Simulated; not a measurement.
**RbIO3 (R3m), a sublattice moved along a line**

The calculation used DFT LDA, scalar-relativistic, plane waves, PAW. The runs took a 420 eV cutoff, a Γ-centred 6×6×6 mesh and Gaussian smearing (0.05 eV). Spin–orbit coupling is left out, which matters for the heavy elements here. No spin polarisation. Energies are free energies at this smearing, counted from the undisturbed cell; pressure is positive in compression.

Zero of the scan (as given, not relaxed at this level; it stands at -2.1 GPa, and it needn't be the usual structure):

```xyz
5
Lattice="3.1877 1.8404 2.6221 -3.1877 1.8404 2.6221 0.0000 -3.6809 2.6221" Properties=species:S:1:pos:R:3 pbc="T T T"
Rb    0.0000    0.0000    4.0562
I     0.0000    0.0000    0.0083
O    -1.8024    1.0406    1.7699
O     0.0000   -2.0812    1.7699
O     1.8024    1.0406    1.7699
```

Every I atom is moved by x along the Cartesian unit vector (0.707, 0.707, 0.000); the cell and all other atoms stay fixed.

| x (Å) | ΔE (meV/cell) | force along x on the moved atoms (eV/Å) | pressure (GPa) | gap on the mesh (eV) |
| --- | --- | --- | --- | --- |
| -0.3000 | 2037.0 | 15.67 | 6.3 | 1.98 |
| -0.2250 | 1063.5 | 10.48 | 2.3 | 2.21 |
| -0.1500 | 440.9 | 6.27 | ? | ? |
| -0.0750 | 103.3 | 2.84 | -1.7 | 2.59 |
| 0.0000 | 0.0 | 0.00 | -2.1 | 2.76 |
| 0.0750 | 92.1 | ? | ? | 2.58 |
| 0.1500 | 349.8 | -4.43 | -0.6 | 2.36 |
| 0.2250 | ? | -6.20 | ? | 2.10 |
| 0.2625 | 997.4 | -6.99 | 2.3 | 1.97 |
| 0.3000 | 1273.4 | -7.73 | 3.5 | 1.82 |

Problem. Give the withheld values.

Solution. pressure (GPa) at x (Å) = -0.1500: -0.2; gap on the mesh (eV) at x (Å) = -0.1500: 2.40; force along x on the moved atoms (eV/Å) at x (Å) = 0.0750: -2.39; pressure (GPa) at x (Å) = 0.0750: -1.7; ΔE (meV/cell) at x (Å) = 0.2250: 750.0; pressure (GPa) at x (Å) = 0.2250: 1.2.

Timing: 10 of the runs behind this (LDA single point; inputs of 5 atoms) took 2.4 to 8.4 s of wall time each (median 8.2 s), on one thread (processor not recorded). The program was a development build.
